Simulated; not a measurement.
# Relativity in MgO

```yaml
crystal:
  lattice:
    - [0.00000, 2.13515, 2.13515]
    - [2.13515, 0.00000, 2.13515]
    - [2.13515, 2.13515, 0.00000]
  atoms:
    - { symbol: Mg, position: [0.00000, 0.00000, 0.00000] }
    - { symbol: O, position: [0.50000, 0.50000, 0.50000] }
```

Atom numbers follow the list: Mg1, O2.

Structure: COD 9006462, as refined from experiment and not relaxed. It was measured hot, at 1305 K.

One fixed cell is solved with PBE by all-electron LAPW under different relativistic treatments. Pressure is positive in compression.

The runs use a Γ-centred 10×10×10 k mesh, Fermi–Dirac smearing of 0.01 eV, basis error target 0.5 meV/atom, no spin polarisation.

```json
{"setting": "scalar-relativistic", "P (GPa)": "?", "gap over the k mesh and a high-symmetry path (eV)": "4.35", "lowest level at Γ above −25 eV, from the valence-band top or, without a gap, the Fermi level (eV)": "-17.04"}
{"setting": "non-relativistic", "P (GPa)": "?", "gap over the k mesh and a high-symmetry path (eV)": "4.40", "lowest level at Γ above −25 eV, from the valence-band top or, without a gap, the Fermi level (eV)": "-17.00"}
```

Q: What belongs in the row "non-relativistic", column "P (GPa)"?

A: -1.53.

Q: What belongs in the row "scalar-relativistic", column "P (GPa)"?

A: -1.63.

Timing: of two timed runs behind this (inputs of 2 atoms), the shorter needed 5.1 s of wall time and the longer 9.1 s, on one thread (processor not recorded). The program was a development build.
